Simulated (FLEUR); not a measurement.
Runs of FLEUR MaX-R8.1 (later development tree) on IrRu. It takes space group P-6m2 (No. 187, hexagonal). The conventional cell has a = 2.725 Å, b = 2.725 Å, c = 4.331 Å, α = 90.00°, β = 90.00°, γ = 120.00°. Around Ir (site symmetry -6m2) lie 6 Ru at 2.68 Å and 6 Ir at 2.72 Å. Ru (site symmetry -6m2) has 6 Ir at 2.68 Å and 6 Ru at 2.72 Å as nearest neighbours. The cell comes from a database or a generator and needn't be the stable form of this composition.

| task | level | spin | cell | k mesh | gmax | muffin-tin radii | lmax | lnonsphr | max iterations | kmax | mesh quality | gap on the mesh (eV) | V0 of scaled cells (Å³/atom) | B0 (GPa) |
| --- | --- | --- | --- | --- | --- | --- | --- | --- | --- | --- | --- | --- | --- | --- |
| single point | PBEsol | off | atoms moved at random, drawn with an rms of 0.05 Å | 11 × 11 × 6 | 13.7 1/bohr | Ir 2.33, Ru 2.22 bohr | Ir 9, Ru 9 | Ir 9, Ru 9 | 60 | 4.41 1/bohr | not flagged | none | - | - |
| equation of state | PBEsol | off | as given | 11 × 11 × 6 | 13.7 1/bohr | Ir 2.33, Ru 2.22 bohr | Ir 10, Ru 9 | Ir 10, Ru 9 | - | 4.41 1/bohr | not flagged | - | (a) | 368 |
| equation of state | r2SCAN | off | as given | 11 × 11 × 6 | 13.7 1/bohr | Ir 2.33, Ru 2.22 bohr | Ir 10, Ru 9 | Ir 10, Ru 9 | - | 4.41 1/bohr | not flagged | - | 13.86 | 358 |
| single point | PBEsol | off | as given | 11 × 11 × 6 | 13.7 1/bohr | Ir 2.33, Ru 2.22 bohr | Ir 10, Ru 9 | Ir 10, Ru 9 | 60 | 4.41 1/bohr | not flagged | none | - | - |

Alike in all rows: potentials or basis all-electron, FLAPW; smearing fermi-dirac 0.05 eV.

Task: Estimate the missing entries.

Result: (a) 13.69.

Caveats: the cell was scaled at fixed shape and fractional positions, which overstates the stiffness of a crystal with free parameters, most of all of layers and chains (some runs); the meta-GGA is that of a development version, with a GGA for the radial functions and cores and without core tails (some runs).

A k mesh can miss the band edges, and the runs leave out spin-orbit coupling on Ir, Ru.

A gap of «none» marks a metal or a gap under the smearing width.

Of two of the runs behind this (PBEsol single point; inputs of 2 atoms), the shorter took 2.8 min of wall time and the longer 25 min, on one thread of Arm Neoverse V2. Launch command: `inpgen -f crystal.txt -profile fastHighL; fleur_MPI`. The hosts were shared with other jobs.
